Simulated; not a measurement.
# Pa: elastic constants

How stiff is the crystal, and how unevenly? Runs: atoms relaxed in the deposited cell (PAW); reference run (PAW).

Computed with an electronic-structure code (DFT r²SCAN, frozen-core PAW, scalar-relativistic unless said, unless a step's input says otherwise).

1 further run of the same task is left out (it didn't finish).

### Step 1. The structure to begin with

It takes space group I4/mmm (No. 139, tetragonal). The conventional cell has a = 3.925 Å, b = 3.925 Å, c = 3.238 Å, α = 90.00°, β = 90.00°, γ = 90.00°. Pa (site symmetry 4/mmm) has 10 Pa at 3.21 to 3.24 Å as nearest neighbours.

Structure file:

```
Pa
1.0
    -1.96250    1.96250    1.61900
     1.96250   -1.96250    1.61900
     1.96250    1.96250   -1.61900
Pa
1
Direct
  0.00000 0.00000 0.00000
```

Cartesian axes are those of the input's lattice vectors. The structure goes back to a database entry.

### Step 2. Atoms relaxed in the deposited cell, PAW

input.yaml reads:

```yaml
crystal:
  lattice:
    - [-1.9625, 1.9625, 1.619]
    - [1.9625, -1.9625, 1.619]
    - [1.9625, 1.9625, -1.619]
  atoms:
    - { symbol: Pa, position: [0.0, 0.0, 0.0] }
kpoints:
  mp_grid: { grid: [22, 22, 22] }
scf:
  occupations: { method: fermi_dirac, width: 0.1 }
hamiltonian:
  xc: r2scan
  pseudopotentials: { kind: paw }
relax:
  f_tol: 0.002
  max_steps: 80
output:
  forces: true
  stress: true
  write_density: true
  write_potential: true
  elf: true
  volumetric_format: npy
```

Run with:

```bash
$ dft run input.yaml --threads 1 --pin off --max-ram 2560MiB --backend cpu --events-out ev --progress --plain --runs-dir out
```

Output (excerpt; [...] marks lines left out):

```text
Warning: output.stress: scf.convergence.dr2_threshold = 1e-7 eV (the SCF's general default) is looser than the 1e-10 eV advised for a printed stress (1e-10 eV for each atom of the cell: 1). What an SCF threshold leaves in a stress goes as its square root, and in the free energy as the [...]
band count auto-derived: 16 (N_el = 13.0; filled up to band 7; 11 by the electrons, moments and atoms)
[...]
Pseudopotentials: kind: paw
Pseudopotential: Pa, paw, valence charge 13, recommended cutoff 500 eV (meta_gga), Pa.paw
Functional definition: r2SCAN
[...]
this run first makes a single point of its starting geometry, whose open f shells choose their order, for its own SCFs to start from. `scf.lower_state_search: off` leaves that single point out
Crystal: 1 atoms, lattice volume = 24.942 Å³
Basis set: ecut = 500 eV, 637 PW (Γ), exchange–correlation on 96×96×96 points (64 copies of the dense FFT grid, shifted against one another)
Bands: 16, of which v1, the nominal top of the filled ones, is band 7 counted from 1 (6 counted from 0)
Symmetry: 16 space group operations
Space group: I4/mmm (ITA 139), of the structure as read, at distance tolerance 2.9e-5 Å
k-points: 834 of 10648
[...]
SCF iter   1: F=—  HF=-13658.180267 eV  |F-HF|=—  |Δ(HF+E_count)|=         —  Δρ=6.29e-2  dr2=1.20e0  dr2_τ=1.43e-2  ethr=3.10e-3  ⟨swp⟩=5.8  Hψ=69439  notcnv=0  defer=7
[...]
iteration 4: the lowest order of the open f orbitals that was found in this iteration's bands is taken; no other order was found there
[...]
this run first made a single point of its starting geometry. It occupied open shells automatically (`scf.initial_density.shell_occupations`). This run's own SCFs start from that state's density.
[...]
relax step   1: F+E_penalty+E_count = -13657.60078767 eV  Δ(F+E_penalty+E_count) = +0.000e0 eV  max|allowed force component| = 0.000e0 eV/Å  Δτ_max = 0.0000 Å  (2 SCF iters, accepted)
NSCF: frozen V_eff on 834 k-points
[...]
SCF iter   2: F=-13657.600788 eV  HF=-13657.600788 eV  |F-HF|=3.82e-11  |Δ(HF+E_count)|=  3.27e-11  Δρ=5.68e-7  dr2=7.37e-11  dr2_τ=3.33e-12  ethr=1.69e-12  ⟨swp⟩=6.1  Hψ=45403  notcnv=0
[...]
NSCF: frozen V_eff on 834 k-points
[...]
SCF converged after 2 iterations
Free energy (F): -13657.600788 eV
[...]
E sigma→0 (E₀):  -13657.566422 eV
Entropy (-TS):   -0.068731 eV (-68.731 meV/atom)
Fermi energy:    20.215437 eV
[...]
--- Forces (eV/Å), atoms counted from 1 ---
  atom   1  Pa     0.00000000     0.00000000     0.00000000
[...]
--- Stress (GPa, compression-positive) ---
       -0.454369       0.000000       0.000000
        0.000000      -0.454369       0.000000
       -0.000000       0.000000      -4.339843
  P = ⅓ Tr σ = -1.7495 GPa (-17.495 kbar)
--- Band table (eV; the first three rows and the last of 834) ---
  k-point 0: bands = ["-22.9812", "2.8432", "2.8432", "3.3175", "15.3904", "19.7600", "19.7600", "20.0554", "20.9097", "22.2579", "22.2579", "23.1044", "23.3268", "23.3487", "23.5411", "23.5411"]
[...]
--- Relaxed structure (1 steps of the walk, 1 accepted, 0 SCFs on fresh bases) ---
  F+E_penalty+E_count = -13657.60078767 eV   max|allowed force component| = 0.000e0 eV/Å
  atoms:
    - { symbol: Pa, position: [0.0, 0.0, 0.0] }
```

Run time: 82 s. Hardware: 1 thread of Intel Xeon 6975P-C (Granite Rapids), shared host; peak memory 0.94 GiB.

Symmetry fixes every atom, so the forces vanish and nothing can move.

### Step 3. Reference run, PAW

input.yaml: that of step 2 with these lines changed.

```diff
@@ -14,11 +14,5 @@
   pseudopotentials: { kind: paw }
-relax:
-  f_tol: 0.002
-  max_steps: 80
-output:
-  forces: true
-  stress: true
-  write_density: true
-  write_potential: true
-  elf: true
-  volumetric_format: npy
+elastic:
+  mode: relaxed_ion
+  stencil: four_point
+  amplitude: 0.005
```

Run with:

```bash
$ dft run input.yaml --threads 1 --pin off --max-ram 2560MiB --backend cpu --events-out ev --progress --plain --runs-dir out
```

Output:

```text
band count auto-derived: 16 (N_el = 13.0; filled up to band 7; 11 by the electrons, moments and atoms)
Engine: dft
[... 3 set-up lines as earlier in the session ...]
  parameter k0 = 0.174
  parameter k1 = 0.065
  parameter a1 = 4.9479
  exchange = r2scan_x(k0 = k0, k1 = k1, a1 = a1)
  correlation = r2scan_c
this run first makes a single point of its starting geometry, whose open f shells choose their order, for its own SCFs to start from. `scf.lower_state_search: off` leaves that single point out
Crystal: 1 atoms, lattice volume = 24.942 Å³
Basis set: ecut = 500 eV, 637 PW (Γ), exchange–correlation on 96×96×96 points (64 copies of the dense FFT grid, shifted against one another)
Bands: 16, of which v1, the nominal top of the filled ones, is band 7 counted from 1 (6 counted from 0)
[... 2 set-up lines as earlier in the session ...]
k-points: 834 of 10648
Non-local potential: Pa, projectors of the file, l = 0: 3, l = 1: 2, l = 2: 2, l = 3: 3
PAW form: soft (Blöchl's): semilocal exchange-correlation on the pseudo side does not see the compensation charge
PAW frozen core: Pa, regenerated for the run's functional (the file was generated under x = pbe(κ = 0.804, μ = 0.2195149727645171), c = pbe(β = 0.06672455060314922))
PAW one-centre angular grid: Pa, 2702 points (default); XC on 160 Gauss nodes
Initial density: superposition of atomic densities (chi_scale 0.1, normalization cell)
Initial wavefunctions: pseudopotential atomic-orbital guess
Functional: x = r2scan, c = r2scan; τ floored in thin density (d = 2e-4 eV/Å³)
SCF iter   1: F=—  HF=-13658.180267 eV  |F-HF|=—  |Δ(HF+E_count)|=         —  Δρ=6.29e-2  dr2=1.20e0  dr2_τ=1.43e-2  ethr=3.10e-3  ⟨swp⟩=5.8  Hψ=69439  notcnv=0  defer=7
preconditioner: auto → none  [metal: Δε(μ)=0.001 eV  Ē_g=14.714 eV  σ=0.100 eV  W_gap=0.00  n_scr=4 (ndim 8)  ℏωp=24.7 eV  f_vac=0.000  D(μ)=1.44/eV (n_scr^D=16)  sad-step TF]
SCF iter   2: F=—  HF=-13657.767159 eV  |F-HF|=—  |Δ(HF+E_count)|=   4.13e-1  Δρ=3.61e-2  dr2=3.97e-1  dr2_τ=9.52e-3  ethr=3.10e-3  ⟨swp⟩=2.9  Hψ=30287  notcnv=0  defer=721
SCF iter   3: F=—  HF=-13657.592105 eV  |F-HF|=—  |Δ(HF+E_count)|=   1.75e-1  Δρ=2.42e-3  dr2=7.93e-4  dr2_τ=7.27e-5  ethr=3.05e-3  ⟨swp⟩=2.5  Hψ=25148  notcnv=0  defer=721
SCF iter   4: F=—  HF=-13657.602131 eV  |F-HF|=—  |Δ(HF+E_count)|=         —  Δρ=6.73e-3  dr2=4.19e-3  dr2_τ=7.62e-4  ethr=6.10e-6  ⟨swp⟩=2.3  Hψ=29724  notcnv=0  defer=421
Mixer restart at iter 4: flushing history
iteration 4: the lowest order of the open f orbitals that was found in this iteration's bands is taken; no other order was found there
SCF iter   5: F=—  HF=-13657.604613 eV  |F-HF|=—  |Δ(HF+E_count)|=   2.48e-3  Δρ=1.81e-3  dr2=3.44e-4  dr2_τ=1.68e-5  ethr=6.10e-6  ⟨swp⟩=2.0  Hψ=25966  notcnv=0  defer=421
SCF iter   6: F=—  HF=-13657.604658 eV  |F-HF|=—  |Δ(HF+E_count)|=         —  Δρ=1.39e-3  dr2=5.16e-4  dr2_τ=7.00e-6  ethr=2.65e-6  ⟨swp⟩=2.0  Hψ=18898  notcnv=0  defer=417
Mixer restart at iter 6: flushing history
SCF iter   7: F=—  HF=-13657.602017 eV  |F-HF|=—  |Δ(HF+E_count)|=   2.64e-3  Δρ=5.88e-4  dr2=4.93e-5  dr2_τ=6.16e-6  ethr=2.65e-6  ⟨swp⟩=2.0  Hψ=22116  notcnv=0  defer=416
SCF iter   8: F=—  HF=-13657.602001 eV  |F-HF|=—  |Δ(HF+E_count)|=   1.67e-5  Δρ=7.22e-4  dr2=1.36e-4  dr2_τ=1.40e-6  ethr=3.80e-7  ⟨swp⟩=2.0  Hψ=18345  notcnv=0  defer=408
[... 4 lines left out ...]
SCF 1 converged in 12 iterations: F = -13657.600788 eV  dr2 = 2.77e-9
this run first made a single point of its starting geometry. It occupied open shells automatically (`scf.initial_density.shell_occupations`). This run's own SCFs start from that state's density.
Initial density: read from a saved state, or passed on in memory by an earlier SCF of this step, an earlier step, the calling program or the single point that the run made first
[... 2 lines left out ...]
preconditioner: auto → none  [metal: Δε(μ)=0.001 eV  Ē_g=14.166 eV  σ=0.100 eV  W_gap=0.00  n_scr=4 (ndim 8)  ℏωp=24.7 eV  f_vac=0.000  D(μ)=2.10/eV (n_scr^D=18)]
[... 5 lines left out ...]
SCF 2 converged in 6 iterations: F = -13657.600788 eV  dr2 = 3.31e-15
Initial density: handed on by an earlier stage of this run
Initial wavefunctions: those handed on with the density
[... 3 lines left out ...]
SCF 3 converged in 2 iterations: F = -13657.600788 eV  dr2 = 1.43e-16
Crystal: 1 atoms, lattice volume = 24.692 Å³
Basis set: ecut = 500 eV, 633 PW (Γ), exchange–correlation on 96×96×96 points (64 copies of the dense FFT grid, shifted against one another)
Symmetry: 8 space group operations
k-points: 1530 of 10648
[... 2 lines left out ...]
preconditioner: auto → none  [metal: Δε(μ)=0.000 eV  Ē_g=14.218 eV  σ=0.100 eV  W_gap=0.00  n_scr=4 (ndim 28)  ℏωp=24.8 eV  f_vac=0.000  D(μ)=2.08/eV (n_scr^D=18)]
[... 9 lines left out ...]
SCF 4 converged in 10 iterations: F = -13657.600450 eV  dr2 = 1.34e-14
Crystal: 1 atoms, lattice volume = 25.191 Å³
[... 2 lines left out ...]
preconditioner: auto → none  [metal: Δε(μ)=0.002 eV  Ē_g=14.124 eV  σ=0.100 eV  W_gap=0.00  n_scr=4 (ndim 28)  ℏωp=24.5 eV  f_vac=0.000  D(μ)=2.10/eV (n_scr^D=18)]
[... 7 lines left out ...]
SCF 5 converged in 8 iterations: F = -13657.599037 eV  dr2 = 2.37e-14
Crystal: 1 atoms, lattice volume = 25.066 Å³
[... 1 line left out ...]
preconditioner: auto → none  [metal: Δε(μ)=0.001 eV  Ē_g=14.144 eV  σ=0.100 eV  W_gap=0.00  n_scr=4 (ndim 28)  ℏωp=24.6 eV  f_vac=0.000  D(μ)=2.10/eV (n_scr^D=18)]
[... 4 lines left out ...]
SCF 6 converged in 5 iterations: F = -13657.600173 eV  dr2 = 7.77e-15
Crystal: 1 atoms, lattice volume = 24.817 Å³
[... 1 line left out ...]
preconditioner: auto → none  [metal: Δε(μ)=0.000 eV  Ē_g=14.185 eV  σ=0.100 eV  W_gap=0.00  n_scr=4 (ndim 28)  ℏωp=24.7 eV  f_vac=0.000  D(μ)=2.10/eV (n_scr^D=18)]
[... 4 lines left out ...]
SCF 7 converged in 5 iterations: F = -13657.600880 eV  dr2 = 7.35e-15
[... 2 lines left out ...]
preconditioner: auto → none  [metal: Δε(μ)=0.001 eV  Ē_g=14.228 eV  σ=0.100 eV  W_gap=0.00  n_scr=4 (ndim 28)  ℏωp=24.8 eV  f_vac=0.000  D(μ)=2.07/eV (n_scr^D=16)]
[... 2 lines left out ...]
[... 62 lines left out ...]
[... 2 lines left out ...]
SCF 14 converged in 4 iterations: F = -13657.600663 eV  dr2 = 7.53e-14
[... 4 lines left out ...]
SCF 15 converged in 4 iterations: F = -13657.600663 eV  dr2 = 7.59e-14
[... 2 lines left out ...]
preconditioner: auto → none  [metal: Δε(μ)=0.001 eV  Ē_g=14.168 eV  σ=0.100 eV  W_gap=0.00  n_scr=4 (ndim 28)  ℏωp=24.7 eV  f_vac=0.000  D(μ)=2.10/eV (n_scr^D=18)]
[... 8 lines left out ...]
SCF 16 converged in 9 iterations: F = -13657.600458 eV  dr2 = 5.05e-14
[... 2 lines left out ...]
preconditioner: auto → none  [metal: Δε(μ)=0.001 eV  Ē_g=14.167 eV  σ=0.100 eV  W_gap=0.00  n_scr=4 (ndim 28)  ℏωp=24.7 eV  f_vac=0.000  D(μ)=2.10/eV (n_scr^D=18)]
[... 4 lines left out ...]
SCF iter   6: F=—  HF=-13657.600458 eV  |F-HF|=—  |Δ(HF+E_count)|=  2.00e-11  Δρ=1.87e-7  dr2=3.67e-12  dr2_τ=9.96e-14  ethr=1.64e-13 (applied; sched 1.00e-12)  ⟨swp⟩=3.0  Hψ=37039  notcnv=0  defer=1  κ⁻¹=3.8e-5(r=5)
SCF iter   7: F=-13657.600458 eV  HF=-13657.600458 eV  |F-HF|=5.46e-12  |Δ(HF+E_count)|=  3.64e-12  Δρ=2.38e-8  dr2=7.03e-14  dr2_τ=1.44e-15  ethr=1.00e-12  ⟨swp⟩=3.2  Hψ=86118  notcnv=0
SCF 17 converged in 7 iterations: F = -13657.600458 eV  dr2 = 7.03e-14
SCF iter   1: F=—  HF=-13657.600705 eV  |F-HF|=—  |Δ(HF+E_count)|=         —  Δρ=1.24e-6  dr2=7.59e-12  dr2_τ=8.60e-13  ethr=1.00e-12  ⟨swp⟩=10.4  Hψ=166721  notcnv=0
SCF iter   2: F=—  HF=-13657.600705 eV  |F-HF|=—  |Δ(HF+E_count)|=   1.37e-9  Δρ=6.22e-7  dr2=1.95e-12  dr2_τ=1.70e-11  ethr=5.84e-14 (applied; sched 1.00e-12)  ⟨swp⟩=2.7  Hψ=47459  notcnv=0  defer=1  κ⁻¹=1.0e0(r=1)
SCF iter   3: F=—  HF=-13657.600705 eV  |F-HF|=—  |Δ(HF+E_count)|=  3.40e-10  Δρ=3.35e-7  dr2=5.33e-13  dr2_τ=4.94e-12  ethr=1.50e-14 (applied; sched 1.00e-12)  ⟨swp⟩=2.6  Hψ=32128  notcnv=0  defer=1  κ⁻¹=2.0e-1(r=2)
SCF iter   4: F=-13657.600705 eV  HF=-13657.600705 eV  |F-HF|=3.64e-12  |Δ(HF+E_count)|=  1.56e-10  Δρ=1.54e-8  dr2=3.35e-14  dr2_τ=7.73e-15  ethr=1.00e-12  ⟨swp⟩=3.0  Hψ=79771  notcnv=0
SCF 18 converged in 4 iterations: F = -13657.600705 eV  dr2 = 3.35e-14
SCF iter   1: F=—  HF=-13657.600705 eV  |F-HF|=—  |Δ(HF+E_count)|=         —  Δρ=1.24e-6  dr2=7.72e-12  dr2_τ=8.56e-13  ethr=1.00e-12  ⟨swp⟩=10.1  Hψ=167220  notcnv=0  defer=1
SCF iter   2: F=—  HF=-13657.600705 eV  |F-HF|=—  |Δ(HF+E_count)|=   1.38e-9  Δρ=6.22e-7  dr2=1.97e-12  dr2_τ=1.70e-11  ethr=5.94e-14 (applied; sched 1.00e-12)  ⟨swp⟩=2.8  Hψ=47121  notcnv=0  defer=1  κ⁻¹=1.0e0(r=1)
SCF iter   3: F=—  HF=-13657.600705 eV  |F-HF|=—  |Δ(HF+E_count)|=  3.27e-10  Δρ=3.38e-7  dr2=5.42e-13  dr2_τ=5.02e-12  ethr=1.51e-14 (applied; sched 1.00e-12)  ⟨swp⟩=2.6  Hψ=32254  notcnv=0  defer=1  κ⁻¹=1.9e-1(r=2)
SCF iter   4: F=-13657.600705 eV  HF=-13657.600705 eV  |F-HF|=9.09e-12  |Δ(HF+E_count)|=  1.58e-10  Δρ=1.56e-8  dr2=3.61e-14  dr2_τ=8.03e-15  ethr=1.00e-12  ⟨swp⟩=3.0  Hψ=79834  notcnv=0
SCF 19 converged in 4 iterations: F = -13657.600705 eV  dr2 = 3.61e-14
SCF converged after 2 iterations
Free energy (F): -13657.600788 eV
Harris-Foulkes:  -13657.600788 eV  (|F-HF|=1.82e-12)
Internal energy: -13657.532057 eV  (E = F + TS)
E sigma→0 (E₀):  -13657.566422 eV
Entropy (-TS):   -0.068731 eV (-68.731 meV/atom)
Fermi energy:    20.215433 eV
--- Per-component energies (eV) ---
  E_band       = 55.606835
  E_kinetic    = 251.576344
  E_local      = -280.522321  (includes V_loc(G=0)·N_el)
  E_nonlocal   = 185.984395
  E_hartree    = 91.252307
  E_xc         = -221.459557
  E_vxc        = -197.174397  (∫ρ·V_xc dr)
  E_paw        = -12483.458789  (= ΣΔE_a)
  E_vpaw       = -97.335796  (= ΣTr[D̂ρ^β])
  E_aug_tail   = 0.000002  (compensation charges beyond the density's cutoff)
  E_vtau       = 10.573995  (kinetic-family band-sum trace: ∫τ·v_τ [+ j·A + Jᵃ·Aᵃ] dr)
  E_ewald      = -1201.101381
  E_core_change = 0.196945  (= ΣΔE_core)
  E_smearing   = -0.068731  (= −TS)
  E_closure    = 0.000000  (closes the sum)
  Σ components = -13657.600788   (vs F -13657.600788, Δ=0.00e0)
--- Forces (eV/Å), atoms counted from 1 ---
  atom   1  Pa     0.00000000     0.00000000     0.00000000
  max |Σ_I F_I| component: 1.58e-30 eV/Å
--- Stress (GPa, compression-positive) ---
       -0.454355       0.000000       0.000000
        0.000000      -0.454355       0.000000
        0.000000       0.000000      -4.339842
  P = ⅓ Tr σ = -1.7495 GPa (-17.495 kbar)
--- Band table (eV; the first three rows and the last of 834) ---
  k-point 0: bands = ["-22.9812", "2.8432", "2.8432", "3.3175", "15.3904", "19.7600", "19.7600", "20.0554", "20.9097", "22.2578", "22.2578", "23.1044", "23.3268", "23.3487", "23.5411", "23.5411"]
  k-point 1: bands = ["-22.9723", "2.7342", "2.8482", "3.2988", "15.5206", "19.6430", "19.7561", "20.2014", "20.9160", "22.2494", "22.2541", "22.9849", "23.1231", "23.3342", "23.5161", "23.9930"]
  k-point 2: bands = ["-22.9462", "2.4285", "2.8627", "3.2447", "15.8746", "19.4894", "19.7449", "20.4499", "20.9347", "22.2421", "22.2452", "22.6303", "23.1696", "23.3336", "23.4436", "24.6319"]
  k-point 833: bands = ["-22.1234", "-0.0970", "-0.0970", "1.5550", "15.8223", "16.5366", "20.9149", "21.4544", "21.4544", "21.8768", "22.5859", "22.5859", "22.8196", "30.4995", "30.4995", "31.3425"]
--- Elastic constants: 4 strain directions × 4 members + reference (group order 16) ---
  dense FFT box of the reference and of every strained cell: 24×24×24
  strains applied: 11, 33, 23, 12; error gains: componentwise 1.00 (the most a stress slope's error grows in a printed constant), spectral 1.41 (1 for all six strains in a standard setting)
  C = ∂σ_k/∂η_j (tension-positive GPa; Voigt order 11 22 33 23 13 12):
       134.215    115.498     35.864      0.000      0.000     -0.000
       115.498    134.215     35.864      0.000      0.000     -0.000
        31.982     31.982    203.237      0.000      0.000      0.000
         0.000      0.000      0.000     65.331      0.000      0.000
        -0.000     -0.000      0.000      0.000     65.331     -0.000
        -0.000      0.000      0.000      0.000      0.000     42.570
  reference stress σ⁰ (GPa):      0.454      0.454      4.340     -0.000     -0.000     -0.000
  C* (energy form; C + prestress term) asymmetry max|C*_kj − C*_jk| = 3.619e-3 GPa — a small one proves nothing (zero by symmetry where the batch's group is 432, −43m or m−3m); a large one is finite-difference/SCF noise where every solve meets its electron count
  moduli (Voigt/Reuss/Hill, GPa): K = 93.15/93.08/93.12   G = 53.87/28.99/41.43   E = 108.23   ν = 0.306
  mechanically stable: yes (min eigenvalue of sym C = 18.72 GPa)
  strain η (Voigt 11):  stress-route row diagonal C_11 = 134.22 GPa, energy-path curvature d²(F+E_count+ΔE)/dδ²/Ω₀ = 134.22 GPa
    cells at ±δ against ±2δ: C11 134.17 and 134.04 GPa, apart by 0.10 % of the column's largest entry
         δ    σ_11 (GPa)             F (eV)   n_scf  n_hpsi   n_pw
    -1.000e-2      -0.8879      -13657.6004501      10  520906    640   relax 0 steps, max|allowed force component| 0.00e0 eV/Å
    -5.000e-3      -0.2169      -13657.6008800       5  378611    640   relax 0 steps, max|allowed force component| 0.00e0 eV/Å
     5.000e-3       1.1248      -13657.6001731       5  374387    650   relax 0 steps, max|allowed force component| 0.00e0 eV/Å
     1.000e-2       1.7929      -13657.5990373       8  439586    656   relax 0 steps, max|allowed force component| 0.00e0 eV/Å
  strain η (Voigt 33):  stress-route row diagonal C_33 = 203.24 GPa, energy-path curvature d²(F+E_count+ΔE)/dδ²/Ω₀ = 203.23 GPa
    cells at ±δ against ±2δ: C33 203.34 and 203.66 GPa, apart by 0.16 % of the column's largest entry
         δ    σ_33 (GPa)             F (eV)   n_scf  n_hpsi   n_pw
    -1.000e-2       2.2034      -13657.6059083      10  278061    642   relax 0 steps, max|allowed force component| 0.00e0 eV/Å
    -5.000e-3       3.2980      -13657.6037638       5  207689    642   relax 0 steps, max|allowed force component| 0.00e0 eV/Å
     5.000e-3       5.3315      -13657.5970205       5  215169    650   relax 0 steps, max|allowed force component| 0.00e0 eV/Å
     1.000e-2       6.2765      -13657.5924998       8  237305    652   relax 0 steps, max|allowed force component| 0.00e0 eV/Å
  strain η (Voigt 23):  stress-route row diagonal C_44 = 65.33 GPa, energy-path curvature d²(F+E_count+ΔE)/dδ²/Ω₀ = 64.13 GPa
    cells at ±δ against ±2δ: C44 65.32 and 65.30 GPa, apart by 0.04 % of the column's largest entry
         δ    σ_23 (GPa)             F (eV)   n_scf  n_hpsi   n_pw
    -1.000e-2      -0.6530      -13657.6002885      10  987793    645   relax 0 steps, max|allowed force component| 0.00e0 eV/Å
    -5.000e-3      -0.3266      -13657.6006628       4  644463    646   relax 0 steps, max|allowed force component| 0.00e0 eV/Å
     5.000e-3       0.3266      -13657.6006628       4  644398    646   relax 0 steps, max|allowed force component| 0.00e0 eV/Å
     1.000e-2       0.6530      -13657.6002885       7  769720    645   relax 0 steps, max|allowed force component| 0.00e0 eV/Å
  strain η (Voigt 12):  stress-route row diagonal C_66 = 42.57 GPa, energy-path curvature d²(F+E_count+ΔE)/dδ²/Ω₀ = 42.34 GPa
    cells at ±δ against ±2δ: C66 42.59 and 42.63 GPa, apart by 0.11 % of the column's largest entry
         δ    σ_12 (GPa)             F (eV)   n_scf  n_hpsi   n_pw
    -1.000e-2      -0.4263      -13657.6004578       9  492863    646   relax 0 steps, max|allowed force component| 0.00e0 eV/Å
    -5.000e-3      -0.2129      -13657.6007052       4  353913    646   relax 0 steps, max|allowed force component| 0.00e0 eV/Å
     5.000e-3       0.2129      -13657.6007052       4  353541    646   relax 0 steps, max|allowed force component| 0.00e0 eV/Å
     1.000e-2       0.4263      -13657.6004578       7  431726    646   relax 0 steps, max|allowed force component| 0.00e0 eV/Å
```

It took 10 min on 1 thread of Intel Xeon 6975P-C (Granite Rapids), shared host; peak memory 1.6 GiB.

C in GPa (Voigt order xx, yy, zz, yz, xz, xy):

```
134.2 115.5  33.9   0.0   0.0   0.0
115.5 134.2  33.9   0.0   0.0   0.0
 33.9  33.9 203.2   0.0   0.0   0.0
  0.0   0.0   0.0  65.3   0.0   0.0
  0.0   0.0   0.0   0.0  65.3   0.0
  0.0   0.0   0.0   0.0   0.0  42.6
```

### Step 4. All runs together

```
              run    C11    C12   C13    C33   C44   C66     K     G      E  Poisson ratio
ions relaxed, PAW  134.2  115.5  33.9  203.2  65.3  42.6  93.1  41.4  108.2          0.306
```

Constants and moduli in GPa; K, G and E are Hill averages.

### Step 5. Outcome

| quantity | value |
| --- | --- |
| C11 (PAW) | 134 GPa |
| C12 (PAW) | 115 GPa |
| C13 (PAW) | 34 GPa |
| C33 (PAW) | 203 GPa |
| C44 (PAW) | 65 GPa |
| C66 (PAW) | 43 GPa |
| bulk, shear and Young's modulus | 93, 41, 108 GPa |
| Debye temperature from sound speeds | 182 K |
| universal anisotropy index | 4.29 |

All eigenvalues are positive, so the crystal is mechanically stable; by PAW K = 93 and G = 41 GPa, K/G = 2.25, on the ductile side of Pugh's rough line at 1.75, which was drawn for metals. Young's modulus runs from 35 to 194 GPa with direction. Cautions: frozen-core PAW files fitted under PBE, their cores solved anew for the functional of the run; open f shell, the state may not be the lowest; responses of metals move with mesh and smearing; no spin-orbit coupling on heavy atoms.
